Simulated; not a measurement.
## GdPd3 under changes of volume

One of the cells (16.979 Å³/atom); the others are scaled copies at fixed shape and fractional positions:

```
Gd Pd
1.0
     4.08000    0.00000    0.00000
     0.00000    4.08000    0.00000
     0.00000    0.00000    4.08000
Gd Pd
1 3
Direct
  0.00000 0.00000 0.00000
  0.50000 0.50000 0.00000
  0.50000 0.00000 0.50000
  0.00000 0.50000 0.50000
```

| Quantity | Value |
| --- | --- |
| Program | unnamed code |
| Functional | PBEsol |
| Potentials or basis | built-in PAW |
| Cutoff | 420 eV (not typed: the program's choice for these potentials) |
| k mesh | 7 × 7 × 7 |
| Occupations | fermi-dirac, width 0.05 eV |
| Spin | non-collinear spin, ferromagnetic start, spin-orbit coupling |
| Starting moments | [[4.041, 4.041, 4.041], [0.0, 0.0, 0.0], [0.0, 0.0, 0.0], [0.0, 0.0, 0.0]] μB |

```csv
volume (Å³/atom),energy over the lowest point (meV/atom),pressure (GPa)
15.961,24.66,9.2
16.300,9.13,5.4
16.640,1.20,2.1
16.979,0.00,-0.9
17.319,?,?
17.659,14.84,-5.9
17.998,29.59,-8.0
```

Q: What does the run at 17.319 Å³/atom give?

A: Energy over the lowest point 4.77 meV/atom; pressure -3.6 GPa.

Worked out: A Birch-Murnaghan fit of order 3 (a polynomial in V^(-2/3)) to the other rows has its minimum at 16.87 Å³/atom with B0 = V·E''(V) = 145 GPa and B' = 5.0. It gives 4.77 meV/atom at 17.319 Å³/atom, against the run's 4.77, and -dE/dV = -3.6 GPa, against -3.6.

Energies are extrapolated to zero smearing.

Caveats: without U or exact exchange the f levels are misplaced, which can shift volumes; the PAW data sets come from PBE, with cores solved anew for the run's functional, which leaves a small shift of forces and pressure; the thresholds are loose for stress.

Time and hardware: 7 timed runs behind this (PBEsol single point with spin-orbit coupling; inputs of 4 atoms) took 3.8 to 5.8 min of wall time each (median 4.6 min), on 2 threads of Arm Neoverse N1. Launch command: `dft run input.yaml --threads 2 --pin off --max-ram 5120MiB --backend cpu --events-out ev --progress --plain --runs-dir out`. The hosts were shared, so the times are rough. The program was a development build.
